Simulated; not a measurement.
Space group I4/mmm (No. 139). a = 3.417 Å, b = 3.417 Å, c = 4.981 Å, α = 90.00°, β = 90.00°, γ = 90.00°
```tsv
atom	site	symmetry	x	y	z
Hg	2a	4/mmm	0.0000	0.0000	0.0000
O	2b	4/mmm	0.5000	0.5000	0.0000
```

Equation of state of this HgO structure (not necessarily the ground state), with shape and atoms relaxed at each volume where symmetry leaves them free. It has no gap at any of these volumes. Method: DFT PBE+D3(BJ), scalar-relativistic, plane waves, PAW.

Plane waves to 420 eV, a k mesh through Γ of 18×18×18 on the computed 2-atom cell and Gaussian smearing (0.10 eV); no spin polarisation.

| V (Å³/atom) | E − E(largest V) (meV/atom) | P (GPa) |
| --- | --- | --- |
| 12.795 | 61.99 | 21.28 |
| 13.231 | 13.76 | 14.39 |
| 13.668 | -17.33 | 8.65 |
| 14.104 | -34.18 | 3.89 |
| 14.540 | -39.34 | -0.01 |
| 14.976 | -34.87 | -3.20 |
| 15.412 | -22.92 | -5.51 |
| 15.994 | 0.00 | -6.95 |

Problem. Fit a third-order Birch–Murnaghan equation to E(V).

Solution. V0 = 14.55 Å³/atom, B0 = 111 GPa, B0' = 6.7.

Spin-orbit coupling is left out, which matters for the bands of heavy elements.

This rock-salt form isn't the usual stable structure of the compound.

Wall times with 2 atoms in the input, where recorded: PBE+D3(BJ) fixed-volume relaxation (7 runs), 47 s to 3.1 min each; PBE+D3(BJ) cell relaxation, 3 min. They ran on one thread of Arm Neoverse V2. This isn't a like-for-like benchmark. The hosts were shared, so the times are rough. The program was a development build.
